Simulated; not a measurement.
NbRh: a vibration from a frozen displacement

Theory: DFT PBEsol, scalar-relativistic, plane waves, PAW. Cutoff 420 eV, Γ-centred 16×16×12 k-points, Gaussian smearing of 0.15 eV. No spin polarisation. Energies are free energies at this smearing, counted from the undisturbed cell; pressure is positive in compression.

The undisturbed cell (as given, not relaxed at this level; it stands at -0.7 GPa, and it needn't be the usual structure):

```
Nb Rh
1.0
     2.84200    0.00000    0.00000
     0.00000    2.84200    0.00000
     0.00000    0.00000    3.80900
Nb Rh
1 1
Direct
  0.00000 0.00000 0.00000
  0.50000 0.50000 0.50000
```

Every Rh atom is moved by x along the Cartesian unit vector (1.000, 0.000, 0.000); the cell and all other atoms stay fixed. The cell's volume is 30.77 Å³; the moved atoms weigh 102.906 u together and the others 92.906 u. Some rows repeat others by symmetry and weren't run.

```csv
x (Å),ΔE (meV/cell),total force on the moved atoms along the move (eV/Å),pressure (GPa)
-0.1000,21.51,0.4324,-0.2416
-0.0875,16.45,0.3775,-0.3608
-0.0750,12.07,0.3229,-0.4640
-0.0625,8.38,0.2686,-0.5512
-0.0500,5.36,0.2146,-0.6224
-0.0375,3.01,0.1607,-0.6777
-0.0250,1.34,0.1071,-0.7171
-0.0125,0.33,0.0535,-0.7407
0.0000,0.00,0.0000,-0.7486
0.0125,0.33,-0.0535,-0.7407
0.0250,1.34,-0.1071,-0.7171
0.0375,3.01,-0.1607,-0.6777
0.0500,5.36,-0.2146,-0.6224
0.0625,8.38,-0.2686,-0.5512
0.0750,12.07,-0.3229,-0.4640
0.0875,16.45,-0.3775,-0.3608
0.1000,21.51,-0.4324,-0.2416
```

Q: What frequency belongs to this motion?

A: The force constant is k = −dF/dx = 4.280 eV/Å², from the parabola through x = -0.0125, 0 and 0.0125. In every cell the moved atoms swing against the rest, so the mass is μ = m₁m₂/(m₁ + m₂) = 48.825 u, and ν̃ = 521.5 cm⁻¹ × √(|k|/μ) = 154 cm⁻¹. To first order in x, and within 1 %, the force on every atom lies along the move and, within each of the two groups, in proportion to the atom's mass, so this is itself a mode at the zone centre of this cell.

Q: How far does the harmonic law reach?

A: At x = -0.100 Å, kx²/2 = 21.40 meV against the computed 21.51 meV (+0.5 %): the well is still close to harmonic there.

In a metal these slopes depend on the k mesh and the smearing.

Run times: 9 of the runs behind this (PBEsol single point; inputs of 2 atoms) took 7.9 to 26 s of wall time each (median 19 s), on one thread of Arm Neoverse V2 or Intel Xeon Platinum 8488C (Sapphire Rapids). Launch command: `dft run input.yaml --threads 1 --pin off --max-ram 2560MiB --backend cpu --events-out ev --progress --plain --runs-dir out`. The hosts were shared, and the program was a development build.
